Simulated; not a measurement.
The system is Cs2InAgCl6.

```
Cs In Ag Cl
1.0
     0.00000    5.23450    5.23450
     5.23450    0.00000    5.23450
     5.23450    5.23450    0.00000
Cs In Ag Cl
2 1 1 6
Cartesian
  7.8517 7.8517 7.8517
  2.6172 2.6172 2.6172
  0.0000 0.0000 0.0000
  5.2345 5.2345 5.2345
  5.2345 5.2345 7.9586
  5.2345 5.2345 2.5104
  5.2345 7.9586 5.2345
  7.9586 5.2345 5.2345
  5.2345 2.5104 5.2345
  2.5104 5.2345 5.2345
```

| Quantity | Value |
| --- | --- |
| Program | unnamed code |
| Task | relaxation of cell and atoms |
| Functional | PBEsol |
| Potentials or basis | built-in PAW |
| Cutoff | 420 eV (not typed: the program's choice for these potentials) |
| k mesh | 4 × 4 × 4 |
| Occupations | fermi-dirac, width 0.05 eV |
| Spin | no spin polarisation |

At the start: volume 28.69 Å³/atom.

Where does the relaxation end?

It ends after 5 steps and the volume is 27.99 Å³/atom (-2.4 %); space group Fm-3m (No. 225, to 0.05 Å).

Step by step:
```tsv
step	energy change (eV)	largest force (eV/Å)	volume (Å³)
1	0.0000	0.3215	286.85
2	-0.0460	0.0706	281.58
3	-0.0485	0.0104	280.35
4	-0.0487	0.0000	279.89
5	-0.0481	0.0001	279.89
```

Final structure:
```
CELL_PARAMETERS angstrom
0.00000 5.19179 5.19179
5.19179 0.00000 5.19179
5.19179 5.19179 0.00000
ATOMIC_POSITIONS crystal
Cs 0.75000 0.75000 0.75000
Cs 0.25000 0.25000 0.25000
In 0.00000 0.00000 0.00000
Ag 0.50000 0.50000 0.50000
Cl 0.75616 0.75616 0.24384
Cl 0.24384 0.24384 0.75616
Cl 0.75616 0.24384 0.75616
Cl 0.24384 0.75616 0.75616
Cl 0.24384 0.75616 0.24384
Cl 0.75616 0.24384 0.24384
```

Caveat: the plane-wave basis is chosen anew once the cell has moved, so the energies of steps on either side of that aren't comparable; the PAW data sets come from PBE, with cores solved anew for the run's functional, which leaves a small shift of forces and pressure.

Time and hardware: the PBEsol cell relaxation behind this (10 atoms in its input) took 14 s on 4 threads of Arm Neoverse V2, with a peak memory of 0.83 GiB. The command was `dft run input.yaml --threads 4 --pin off --max-ram 11264MiB --backend cpu --events-out ev --progress --plain --runs-dir out`. The host was shared, so the time is rough. The program was a development build.
